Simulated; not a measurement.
## Ni3Ge: the effect of functional

Ni3Ge:

```
Ge Ni
1.0
     3.53033    0.00000    0.00000
     0.00000    3.53033    0.00000
     0.00000    0.00000    3.53033
Ge Ni
1 3
Direct
  0.00000 0.00000 0.00000
  0.50000 0.50000 0.00000
  0.00000 0.50000 0.50000
  0.50000 0.00000 0.50000
```

The cell comes from a database or a generator and needn't be the stable form of this composition.

Alike in all runs:

```yaml
Program: an electronic-structure code
Task: band structure
Potentials_or_basis: all-electron LAPW, scalar-relativistic
Cutoff: 285 eV (chosen from the basis error)
Basis_error_allowed: 0.002 eV/atom
k_mesh: 8 × 8 × 8
Occupations: fermi-dirac, width 0.05 eV
Spin: collinear spin, ferromagnetic start
Starting_moments: "[0.0, 1.0, 1.0, 1.0] μB"
```

Q: One run gave: pressure -0.9 GPa; moment 0.00 μB. Which functional did it use?
A. r2SCAN
B. LDA
C. PBEsol

A: C.

| functional | pressure (GPa) | moment (μB) |
| --- | --- | --- |
| PBEsol | -0.9 | 0.00 |
| LDA | -7.8 | 0.00 |
| r2SCAN | 0.3 | 0.16 |

Caveats: the starting moments weren't kept.

Wall-clock times with 4 atoms in the input: LDA band structure, 39 s; PBEsol band structure, 39 s; r2SCAN band structure, 71 s. They ran on 4 threads of Arm Neoverse N1. Each time covers all that its run computed. The hosts were shared with other jobs. The program was a development build.
